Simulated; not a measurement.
Runs of the program on CoSn2. It takes space group I4/mcm (No. 140, tetragonal). Conventional cell: a = 6.365 Å, b = 6.365 Å, c = 5.457 Å, α = 90.00°, β = 90.00°, γ = 90.00°. Around Sn (site symmetry m2m) lie 4 Co at 2.76 Å and 1 Sn at 2.84 Å. Co (site symmetry 422) is surrounded by 2 Co at 2.73 Å and 8 Sn at 2.76 Å.

```csv
spin,fixed moment (μB),pressure (GPa),moment (μB),largest force (eV/Å)
"collinear, ferromagnetic start",3.0,0.1,3.00,(b)
"collinear, program default start",0.0,(c),0.00,0.85
"collinear, ferromagnetic start",2.0,-2.0,2.00,0.81
"collinear, ferromagnetic start",1.0,-3.5,1.00,0.85
"collinear, ferromagnetic start",8.0,(a),8.00,0.64
"collinear, ferromagnetic start",4.0,2.6,4.00,0.63
"collinear, ferromagnetic start",6.0,7.6,6.00,(d)
"collinear, ferromagnetic start",5.0,4.9,5.00,0.55
```

Alike in all rows: task single point; level PBEsol; potentials or basis built-in PAW; cell as given; k mesh 6 × 6 × 6; cutoff (eV) 420; smearing fermi-dirac 0.05 eV.

Q: Estimate the missing entries.

A: (a) 12.9; (b) 0.73; (c) -4.1; (d) 0.59.

Caveats: the total moment is fixed, so each spin has its own Fermi level; the PAW data sets come from PBE, with cores solved anew for the run's functional, which leaves a small shift of forces and pressure; the thresholds are loose for stress.

Time and hardware: 8 timed runs behind this (PBEsol single point; inputs of 6 atoms) needed 20 to 40 s of wall time each (median 29 s), on 2 threads of Arm Neoverse N1. Launch command: `dft run input.yaml --threads 2 --pin off --max-ram 5632MiB --backend cpu --events-out ev --progress --plain --runs-dir out`. The hosts were shared, and the program was a development build.
